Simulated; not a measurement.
# SnO (P4/nmm): a series of runs, part 2 of 2

The steps go on from the part before.

## Step 4: Elastic constants, PBEsol

Contents of input.yaml:

```yaml
crystal:
  lattice:
    - [3.81369522, 0.0, 0.0]
    - [0.0, 3.81369522, 0.0]
    - [0.0, 0.0, 4.8869133]
  atoms:
    - { symbol: Sn, position: [0.5, 0.0, 0.76462614] }
    - { symbol: Sn, position: [0.0, 0.5, 0.23537386] }
    - { symbol: O, position: [0.0, 0.0, 0.0] }
    - { symbol: O, position: [0.5, 0.5, 0.0] }
hamiltonian:
  xc: pbesol
  pseudopotentials: { kind: paw }
kpoints:
  mp_grid: { grid: [5, 5, 5] }
scf:
  occupations: { method: fixed }
output:
  forces: true
  stress: true
elastic:
  mode: clamped_ion
  stencil: two_point
```

Command:

```bash
$ dft run input.yaml --threads 2 --pin off --max-ram 5632MiB --backend cpu --events-out ev --progress --plain --runs-dir out
```

It took 13 s on 2 threads of Intel Xeon Platinum 8375C at 2.90GHz (Ice Lake), shared host; peak memory 0.44 GiB.

The run converged. Its results:

| Item | Value |
| --- | --- |
| Free energy | -13021.4118 eV |
| Pressure | -0.5 GPa |
| Largest force | 0.068 eV/Å |
| Band gap on the k mesh | 0.54 eV, indirect (least direct gap 2.02 eV) |
| Voigt bulk modulus | 93 GPa |

Forces on the atoms (eV/Å):
```
Sn   0.000  0.000 -0.068
Sn   0.000  0.000  0.068
O    0.000  0.000  0.000
O    0.000  0.000  0.000
```

Stress tensor (GPa, compression positive):
```
-0.45  0.00  0.00
 0.00 -0.45  0.00
 0.00  0.00 -0.58
```

Levels at points of the mesh, in eV from the valence-band top:
| k point | band 17 | band 18 | band 19 | band 20 | band 21 | band 22 | band 23 | band 24 |
| --- | --- | --- | --- | --- | --- | --- | --- | --- |
| (0.00, 0.00, 0.00) | -3.44 | -3.14 | -3.14 | 0.00 | 2.02 | 4.20 | 4.73 | 4.73 |

Elastic tensor in Voigt notation (GPa, ions clamped, in the Cartesian axes of the cell as first typed):
```
154  89  61   0   0   0
 89 154  61   0   0   0
 61  61 109   0   0   0
  0   0   0  50   0   0
  0   0   0   0  50   0
  0   0   0   0   0  82
```

Caveat: odd divisions of the mesh miss points on the zone boundary, where band edges often lie, so the gap on the mesh can be too wide; the pressure holds a Pulay correction of +0.5 GPa for the finite cutoff; spin-orbit coupling is left out, which moves the levels of the heavy elements; the PAW data sets come from PBE, with cores solved anew for the run's functional, which leaves a small shift of forces and pressure.

## Step 5: Born charges and dielectric tensor, PBEsol

input.yaml, as its differences from that of step 4:

```diff
@@ -14,3 +14,3 @@
 kpoints:
-  mp_grid: { grid: [5, 5, 5] }
+  mp_grid: { grid: [7, 7, 6] }
 scf:
@@ -18,6 +18,4 @@
 output:
-  forces: true
-  stress: true
-elastic:
-  mode: clamped_ion
-  stencil: two_point
+  eigenvalues: true
+dielectric:
+  method: response
```

Potentials or basis: built-in PAW.

Command:

```bash
$ dft run input.yaml --threads 2 --pin off --max-ram 5632MiB --backend cpu --events-out ev --progress --plain --runs-dir out
```

Log:

```text
Warning: RAYON_NUM_THREADS=2 ignored (pool sized by the plan → 2); use --threads N
Engine: dft, x86_64-unknown-linux-gnu
Pseudopotentials: kind: paw
Pseudopotential: Sn, paw, valence charge 14, recommended cutoff 420 eV (normal), Sn.paw
Pseudopotential: O, paw, valence charge 6, recommended cutoff 420 eV (normal), O.paw
Functional definition: PBEsol
  exchange = pbesol_x
  correlation = pbesol_c
Crystal: 4 atoms, lattice volume = 71.077 Å³
Basis set: ecut = 420 eV, 1409 PW (Γ), exchange–correlation on 60×60×72 points (8 copies of the dense FFT grid, shifted against one another)
Bands: 24, of which v1, the nominal top of the filled ones, is band 20 counted from 1 (19 counted from 0)
Symmetry: 16 space group operations
k-points: 88 of 294 (irreducible under 2 space group operations, time reversal used)
Non-local potential: Sn, projectors of the file, l = 0: 2, l = 1: 2, l = 2: 2, l = 3: 2
Non-local potential: O, projectors of the file, l = 0: 2, l = 1: 2, l = 2: 1
PAW form: soft (Blöchl's): semilocal exchange-correlation on the pseudo side does not see the compensation charge
PAW frozen core: Sn, regenerated for the run's functional, and the local potential with it (the file was generated under x = pbe(κ = 0.804, μ = 0.2195149727645171), c = pbe(β = 0.06672455060314922))
PAW frozen core: O, regenerated for the run's functional, and the local potential with it (the file was generated under x = pbe(κ = 0.804, μ = 0.2195149727645171), c = pbe(β = 0.06672455060314922))
PAW one-centre angular grid: Sn, 590 points (default); XC on 64 Gauss nodes
[... 54 lines left out ...]
  Σ components = -13021.413531   (vs F -13021.413531, Δ=0.00e0)
--- Band table (eV; the first three rows and the last of 88) ---
  k-point 0: bands = ["-12.2985", "-11.8592", "-11.8553", "-11.8553", "-11.8122", "-11.7985", "-11.7575", "-11.7507", "-11.7295", "-11.7295", "-10.5124", "-7.8256", "1.9184", "2.9865", "3.3412", "3.3412", "6.1559", "6.4545", "6.4545", "9.5993", "11.6219", "13.7958", "14.3330", "14.3330"]
  k-point 1: bands = ["-12.2948", "-11.8629", "-11.8495", "-11.8495", "-11.8094", "-11.7953", "-11.7604", "-11.7538", "-11.7360", "-11.7360", "-10.5036", "-7.8257", "1.3038", "3.3672", "3.3672", "3.8763", "6.1401", "6.4509", "6.4509", "9.3401", "11.3322", "13.5821", "13.5821", "13.9015"]
  k-point 2: bands = ["-12.2873", "-11.8706", "-11.8353", "-11.8353", "-11.8024", "-11.7866", "-11.7674", "-11.7623", "-11.7517", "-11.7517", "-10.4861", "-7.8261", "0.6908", "3.4201", "3.4201", "5.2828", "6.1082", "6.4424", "6.4424", "8.4146", "11.1738", "12.8623", "12.8623", "13.5530"]
  k-point 87: bands = ["-12.2318", "-12.2166", "-11.8301", "-11.8288", "-11.8027", "-11.7983", "-11.7298", "-11.7244", "-11.7216", "-11.7182", "-8.8532", "-8.7137", "0.5856", "0.7138", "4.2017", "4.4240", "6.8421", "7.0962", "7.2457", "7.6532", "10.3166", "10.5002", "14.1809", "14.4506"]
--- Dielectric response (ions clamped): 3 representative field directions + reference, inside a basis on a mesh of 384 k-points (Σ response iterations 18) ---
  ε∞ (high-frequency dielectric tensor):
        8.190005     0.000000     0.000000
        0.000000     8.190005     0.000000
        0.000000     0.000000     7.167368
  Born effective charges Z* (e; rows j = field, columns β = displacement):
    site 0:
         3.09846   -0.00000   -0.00000
        -0.00000    3.09846    0.00000
        -0.00000   -0.00000    2.89606
    site 1:
         3.09846   -0.00000    0.00000
        -0.00000    3.09846    0.00000
        -0.00000    0.00000    2.89606
    site 2:
        -3.09846    0.00000    0.00000
         0.00000   -3.09846    0.00000
        -0.00000    0.00000   -2.89606
    site 3:
        -3.09846    0.00000    0.00000
         0.00000   -3.09846    0.00000
         0.00000   -0.00000   -2.89606
  Z* charge neutrality: 1.907e-3 e pre-enforcement
  solved inside a basis spanned on kpoints, on 8×8×6 k-points, its susceptibility summed on 12×12×10: ε∞ is read to err by 2.9e-2, Z* by 1.8e-2 e (field_mesh: kpoints solves on kpoints); Z* is corrected for what the basis lacks
```

Wall time 46 s (2 threads of Intel Xeon Platinum 8375C at 2.90GHz (Ice Lake), shared host); peak memory 0.98 GiB.

What came out:

```yaml
Free_energy: -13021.4135 eV
Band_gap_on_the_k_mesh: 0.35 eV, indirect (least direct gap 1.99 eV)
Electronic_dielectric_tensor_diagonal: 8.19, 8.19, 7.17
Born_charges_mean_of_the_diagonal: Sn +3.03; O -3.03 e
```

Electronic dielectric tensor:
```
8.19 0.00 0.00
0.00 8.19 0.00
0.00 0.00 7.17
```

Born effective charge tensors (e):
atom 1, Sn
```
3.10 0.00 0.00
0.00 3.10 0.00
0.00 0.00 2.90
```
atom 2, Sn
```
3.10 0.00 0.00
0.00 3.10 0.00
0.00 0.00 2.90
```
atom 3, O
```
-3.10  0.00  0.00
 0.00 -3.10  0.00
 0.00  0.00 -2.90
```
atom 4, O
```
-3.10  0.00  0.00
 0.00 -3.10  0.00
 0.00  0.00 -2.90
```

Caveat: the gap is small at this level, which inflates the dielectric constant; odd divisions of the mesh miss points on the zone boundary, where band edges often lie, so the gap on the mesh can be too wide; spin-orbit coupling is left out, which moves the levels of the heavy elements; the PAW data sets come from PBE, with cores solved anew for the run's functional, which leaves a small shift of forces and pressure. A k mesh can miss the band edges.

## Step 6: Density of states, LDA

input.yaml, as its differences from that of step 5:

```diff
@@ -11,3 +11,3 @@
 hamiltonian:
-  xc: pbesol
+  xc: lda
   pseudopotentials: { kind: paw }
@@ -16,6 +16,11 @@
 scf:
-  occupations: { method: fixed }
+  occupations: { method: tetrahedron }
+  n_extra_bands: 10
 output:
-  eigenvalues: true
-dielectric:
-  method: response
+  forces: true
+  stress: true
+  dos: { projected: false, de: 0.05, nscf_kmesh: { grid: [11, 11, 9] } }
+  write_density: true
+  write_potential: true
+  elf: true
+  volumetric_format: npy
```

Potentials or basis: built-in PAW.

Command:

```bash
$ dft run input.yaml --threads 2 --pin off --max-ram 5632MiB --backend cpu --events-out ev --progress --plain --runs-dir out
```

Log:

```text
Warning: output.forces, output.stress, relax.cell or npt_langevin: where a Kohn–Sham band that disperses or a degenerate level is filled in part under the method tetrahedron, the forces or the stress that this run publishes need not agree with its energy (scf.occupations.method in the input reference, under Limitations); prefer a smearing scheme for the forces or the stress
Warning: RAYON_NUM_THREADS=2 ignored (pool sized by the plan → 2); use --threads N
scf.n_extra_bands = 10 over 20 filled bands (N_el = 40.0): the run solves 30 bands
[... 4 set-up lines as earlier in the session ...]
Functional definition: SPW92
  exchange = slater_x
  correlation = pw_c
Crystal: 4 atoms, lattice volume = 71.077 Å³
Basis set: ecut = 420 eV, 1409 PW (Γ)
Bands: 30, of which v1, the nominal top of the filled ones, is band 20 counted from 1 (19 counted from 0)
[... 2 set-up lines as earlier in the session ...]
k-points: 40 of 294
[... 1 set-up line as earlier in the session ...]
[... 31 lines left out ...]
  E_nonlocal   = 44.549562
  E_hartree    = 1462.096496
  E_xc         = -902.872765
  E_vxc        = -383.452086  (∫ρ·V_xc dr)
  E_paw        = -8283.747775  (= ΣΔE_a)
  E_vpaw       = -783.201870  (= ΣTr[D̂ρ^β])
  E_aug_tail   = 0.004922  (compensation charges beyond the density's cutoff)
  E_ewald      = -3185.358485
  E_core_change = 1.043639  (= ΣΔE_core)
  E_smearing   = -0.000000  (= −TS)
  E_closure    = -0.000000  (closes the sum)
  Σ components = -12869.782329   (vs F -12869.782329, Δ=0.00e0)
--- Forces (eV/Å), atoms counted from 1 ---
  atom   1  Sn     0.00000000     0.00000000     0.23607648
  atom   2  Sn     0.00000000     0.00000000    -0.23607648
  atom   3  O      0.00000000     0.00000000     0.00000000
  atom   4  O      0.00000000     0.00000000     0.00000000
  max |Σ_I F_I| component: 0.00e0 eV/Å
--- Stress (GPa, compression-positive) ---
       -3.453917       0.000000       0.000000
        0.000000      -3.453917       0.000000
        0.000000       0.000000      -2.969762
  P = ⅓ Tr σ = -3.2925 GPa (-32.925 kbar)
--- Band table (eV; the first three rows and the last of 40) ---
  k-point 0: bands = ["-12.4514", "-12.0308", "-12.0291", "-12.0291", "-11.9812", "-11.9712", "-11.9259", "-11.9195", "-11.9020", "-11.9020", "-10.5410", "-7.8032", "1.6458", "2.7694", "3.1282", "3.1282", "5.9484", "6.2401", "6.2401", "9.3051", "11.3822", "13.4997", "14.0940", "14.0940", "14.9075", "14.9075", "16.1489", "16.5949", "19.9784", "21.6632"]
  k-point 1: bands = ["-12.4477", "-12.0345", "-12.0233", "-12.0233", "-11.9783", "-11.9678", "-11.9288", "-11.9227", "-11.9086", "-11.9086", "-10.5320", "-7.8034", "1.0449", "3.1545", "3.1545", "3.6430", "5.9331", "6.2363", "6.2363", "9.0620", "11.0723", "13.3268", "13.3268", "13.6113", "15.8264", "15.8264", "16.0595", "16.7994", "20.9491", "21.7234"]
  k-point 2: bands = ["-12.4401", "-12.0422", "-12.0089", "-12.0089", "-11.9712", "-11.9585", "-11.9359", "-11.9314", "-11.9244", "-11.9244", "-10.5138", "-7.8037", "0.4342", "3.2079", "3.2079", "5.0378", "5.9018", "6.2274", "6.2274", "8.1717", "10.8743", "12.6064", "12.6064", "13.2957", "16.6041", "16.8795", "16.8795", "17.2773", "21.8611", "21.8618"]
  k-point 39: bands = ["-12.3672", "-12.3523", "-11.9960", "-11.9903", "-11.9706", "-11.9692", "-11.9308", "-11.9291", "-11.8976", "-11.8968", "-8.8280", "-8.6868", "0.3893", "0.5419", "3.5789", "3.9012", "6.6644", "6.7857", "6.8854", "6.8890", "11.8075", "11.9729", "12.7407", "13.4842", "14.7985", "15.4115", "19.1638", "19.2128", "22.1415", "22.6293"]
```

rho_z.tsv:

```text
# z_ang	rho[e/angstrom^3]
# format = dft-planar-average/11
# lattice	3.813695220	0.000000000	0.000000000
# lattice	0.000000000	3.813695220	0.000000000
# lattice	0.000000000	0.000000000	4.886913300
# sites	4
# site	50	1.906847610	0.000000000	3.736661653
# site	50	0.000000000	1.906847610	1.150251647
# site	8	0.000000000	0.000000000	0.000000000
# site	8	1.906847610	1.906847610	0.000000000
0.000000	1.025730e0
0.135748	9.732592e-1
0.271495	8.370047e-1
0.407243	6.800756e-1
0.542990	5.836683e-1
0.678738	5.929841e-1
[... 28 lines left out ...]
4.615418	8.370047e-1
4.751166	9.732592e-1
```

Wall time 4.3 s (2 threads of Intel Xeon Platinum 8375C at 2.90GHz (Ice Lake), shared host); peak memory 0.46 GiB.

What came out:

```yaml
Free_energy: -12869.7823 eV
Pressure: -3.3 GPa
Largest_force: 0.236 eV/Å
Band_gap_on_the_k_mesh: 0.45 eV, indirect (least direct gap 2.01 eV)
```

Forces in eV/Å, atoms in the order of the input:
```
Sn   0.000  0.000  0.236
Sn   0.000  0.000 -0.236
O    0.000  0.000  0.000
O    0.000  0.000  0.000
```

Levels at points of the mesh, in eV from the valence-band top:
```tsv
k point	band 17	band 18	band 19	band 20	band 21	band 22	band 23	band 24
(0.00, 0.00, 0.00)	-3.36	-3.07	-3.07	0.00	2.08	4.19	4.79	4.79
(0.00, 0.00, -0.50)	-3.19	-3.08	-3.08	-2.09	1.60	3.04	3.04	3.72
```

States per cell in windows of 1 eV (zero at the valence-band top; states under -8 eV left out):
| from (eV) | total |
| --- | --- |
| -8.0 | 1.13 |
| -7.0 | 1.33 |
| -6.0 | 2.78 |
| -5.0 | 1.93 |
| -4.0 | 2.32 |
| -3.0 | 2.54 |
| -2.0 | 1.46 |
| -1.0 | 0.48 |
| 0.0 | 0.09 |
| 1.0 | 0.84 |
| 2.0 | 2.28 |
| 3.0 | 1.61 |
| 4.0 | 1.70 |
| 5.0 | 2.00 |
| 6.0 | 2.97 |
| 7.0 | 1.20 |

Caveat: odd divisions of the mesh miss points on the zone boundary, where band edges often lie, so the gap on the mesh can be too wide; the pressure holds a Pulay correction of +0.6 GPa for the finite cutoff; spin-orbit coupling is left out, which moves the levels of the heavy elements; the PAW data sets come from PBE, with cores solved anew for the run's functional, which leaves a small shift of forces and pressure; with tetrahedron occupations forces and stress needn't match the slope of the energy. A k mesh can miss the band edges.

## Step 7: Band structure, r2SCAN, spin-orbit coupling, no magnetisation

Contents of input.yaml:

```yaml
crystal:
  lattice:
    - [3.81369522, 0.0, 0.0]
    - [0.0, 3.81369522, 0.0]
    - [0.0, 0.0, 4.8869133]
  atoms:
    - { symbol: Sn, position: [0.5, 0.0, 0.76462614] }
    - { symbol: Sn, position: [0.0, 0.5, 0.23537386] }
    - { symbol: O, position: [0.0, 0.0, 0.0] }
    - { symbol: O, position: [0.5, 0.5, 0.0] }
hamiltonian:
  xc: r2scan
  pseudopotentials: { kind: paw_fr }
magnetization:
  noncollinear: true
  spin_orbit: true
kpoints:
  mp_grid: { grid: [5, 5, 5] }
  band_path:
    path:
      - [[0.0, 0.0, 0.0], [0.0, 0.5, 0.0], [0.5, 0.5, 0.0], [0.0, 0.0, 0.0], [0.0, 0.0, 0.5], [0.0, 0.5, 0.5], [0.5, 0.5, 0.5], [0.0, 0.0, 0.5]]
      - [[0.0, 0.5, 0.0], [0.0, 0.5, 0.5]]
      - [[0.5, 0.5, 0.0], [0.5, 0.5, 0.5]]
    npoints: 14
scf:
  occupations: { method: fermi_dirac, width: 0.05 }
  n_extra_bands: 10
output:
  forces: true
  stress: true
  eigenvalues: true
  fatbands: true
  write_density: true
  write_potential: true
  elf: true
  volumetric_format: npy
```

Command:

```bash
$ dft run input.yaml --threads 2 --pin off --max-ram 5632MiB --backend cpu --events-out ev --progress --plain --runs-dir out
```

It took 64 s on 2 threads of Intel Xeon Platinum 8488C (Sapphire Rapids), shared host; peak memory 1 GiB.

It converged, with:

| Property | Result |
| --- | --- |
| Free energy | -13194.1772 eV |
| Pressure | -0.5 GPa |
| Largest force | 0.132 eV/Å |
| Band gap along the path | 0.27 eV, indirect (least direct gap 2.34 eV) |

Forces on the atoms (eV/Å):
```
Sn   0.000  0.000  0.132
Sn   0.000  0.000 -0.132
O    0.000  0.000  0.000
O    0.000  0.000  0.000
```

Stress tensor (GPa, compression positive):
```
-0.56  0.00  0.00
 0.00 -0.56  0.00
 0.00  0.00 -0.30
```

Levels at the corners of the path, in eV from the valence-band top:
```tsv
point	band 36	band 37	band 38	band 39	band 40	band 41	band 42	band 43	band 44	band 45
Γ	-3.57	-3.50	-3.50	0.00	0.00	2.38	2.38	4.45	4.45	4.78
X	-5.20	-2.91	-2.91	-2.91	-2.91	3.42	3.42	3.42	3.42	6.05
M	-2.86	-2.11	-2.11	-2.11	-2.11	0.27	0.27	0.27	0.27	4.78
Γ	-3.57	-3.50	-3.50	0.00	0.00	2.38	2.38	4.45	4.45	4.78
Z	-3.51	-3.16	-3.16	-2.50	-2.50	2.00	2.00	3.04	3.04	3.37
R	-5.18	-1.98	-1.98	-1.98	-1.98	2.75	2.75	2.75	2.75	5.67
A	-2.86	-2.85	-2.85	-2.85	-2.85	2.50	2.50	2.50	2.50	4.28
Z	-3.51	-3.16	-3.16	-2.50	-2.50	2.00	2.00	3.04	3.04	3.37
X	-5.20	-2.91	-2.91	-2.91	-2.91	3.42	3.42	3.42	3.42	6.05
R	-5.18	-1.98	-1.98	-1.98	-1.98	2.75	2.75	2.75	2.75	5.67
M	-2.86	-2.11	-2.11	-2.11	-2.11	0.27	0.27	0.27	0.27	4.78
A	-2.86	-2.85	-2.85	-2.85	-2.85	2.50	2.50	2.50	2.50	4.28
```

Caveat: the PAW data sets come from PBE, with cores solved anew for the run's functional, which leaves a small shift of forces and pressure.

## Step 8: Overview

| task | level | spin | k mesh | cutoff (eV) | smearing | points for each segment of the path | atoms under strain | mesh quality | gap on the mesh (eV) | pressure (GPa) | largest force (eV/Å) |
| --- | --- | --- | --- | --- | --- | --- | --- | --- | --- | --- | --- |
| band structure | B3LYP | off | 4 × 4 × 3 | 420 | fermi-dirac 0.05 eV | 4 | - | coarse | 1.21 | 3.8 | 0.04 |
| band structure | HSE06 | off | 4 × 4 × 3 | 420 | fermi-dirac 0.05 eV | 4 | - | coarse | 0.52 | -0.8 | 0.26 |
| elastic constants | PBEsol | off | 5 × 5 × 5 | 420 | fixed | - | clamped | not flagged | 0.54 | -0.5 | 0.07 |
| Born charges and dielectric tensor | PBEsol | off | 7 × 7 × 6 | 420 | fixed | - | - | not flagged | 0.35 | - | - |
| density of states | LDA | off | 7 × 7 × 6 | 420 | tetrahedron | - | - | not flagged | 0.45 | -3.3 | 0.24 |
| band structure | r2SCAN | SOC, no magnetisation | 5 × 5 × 5 | 500 | fermi-dirac 0.05 eV | 14 | - | not flagged | - | -0.5 | 0.13 |

Alike in all rows: potentials or basis built-in PAW; cell as given.

Caveats: some runs use coarse meshes; the PAW data sets come from PBE, with cores solved anew for the run's functional, which leaves a small shift of forces and pressure; spin-orbit coupling is left out, which moves the levels of the heavy elements (some runs); odd divisions of the mesh miss points on the zone boundary, where band edges often lie, so the gap on the mesh can be too wide (some runs); the thresholds are loose for stress (some runs); the gap is small at this level, which inflates the dielectric constant (some runs); with tetrahedron occupations forces and stress needn't match the slope of the energy (some runs).

Absolute energies hang on the potentials; compare differences alone.
